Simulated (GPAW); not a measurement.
Runs of GPAW 26.7.0 on BaC2. The structure is tetragonal, space group I4/mmm (No. 139). The conventional cell has a = 4.407 Å, b = 4.407 Å, c = 7.269 Å, α = 90.00°, β = 90.00°, γ = 90.00°. Ba (site symmetry 4/mmm) is surrounded by 10 C at 3.00 to 3.18 Å. C (site symmetry 4mm) has 1 C at 1.26 Å as nearest neighbours. The cell comes from a database or a generator and needn't be the stable form of this composition.

| task | level | potentials or basis | k mesh | cutoff (eV) | maxiter | band path | band points | convergence | gap on the mesh (eV) | pressure (GPa) | largest force (eV/Å) |
| --- | --- | --- | --- | --- | --- | --- | --- | --- | --- | --- | --- |
| single point | PBEsol | PAW data sets generated in the run's folder for this functional, pw | 9 × 9 × 9 | 800 | 150 | - | - | - | 1.56 | -2.1 | 0.02 |
| band structure | LDA | the program's PAW data sets (release 1.2.1) made for this functional, pw | 6 × 6 × 6 | 800 | 150 | GXYSGZS1NPY1Z,XP | 60 | - | 1.47 | -4.0 | 0.56 |
| band structure | PBEsol | PAW data sets generated in the run's folder for this functional, pw | 6 × 6 × 6 | 800 | 150 | GXYSGZS1NPY1Z,XP | 60 | - | 1.53 | -2.1 | 0.02 |
| band structure | r2SCAN | GPAW PAW data sets (gpaw-data 1.2.1), pw | 6 × 6 × 6 | 800 | 150 | GXYSGZS1NPY1Z,XP | 60 | - | 1.94 | (a) | 0.69 |
| single point | PBEsol | PAW data sets generated in the run's folder for this functional, pw | 7 × 7 × 7 | 600 | 120 | - | - | default | 1.58 | (b) | 0.01 |

Alike in all rows: no spin polarisation; cell as given; smearing fermi-dirac 0.05 eV.

Estimate the missing entries.

(a) -1.1; (b) -1.9.

Caveats: spin-orbit coupling is left out, which moves the levels of the heavy elements; an odd mesh through Γ misses points on the zone boundary, where band edges often lie (some runs); the PAW data sets were made with another functional, which shifts forces and pressure a little (some runs); the cutoff is short for stress and forces, so pressures can be off by a GPa or more (some runs).

A k mesh can miss the band edges, and the runs leave out spin-orbit coupling on Ba.

Wall time of the runs with 3 atoms in the input: PBEsol single point (2 runs), 41 to 67 s each; LDA band structure, 76 s; PBEsol band structure, 80 s; r2SCAN band structure, 3.7 min. They ran on one thread of Arm Neoverse V1 or Arm Neoverse V2. This isn't a like-for-like benchmark. The hosts were shared, so the times are rough.
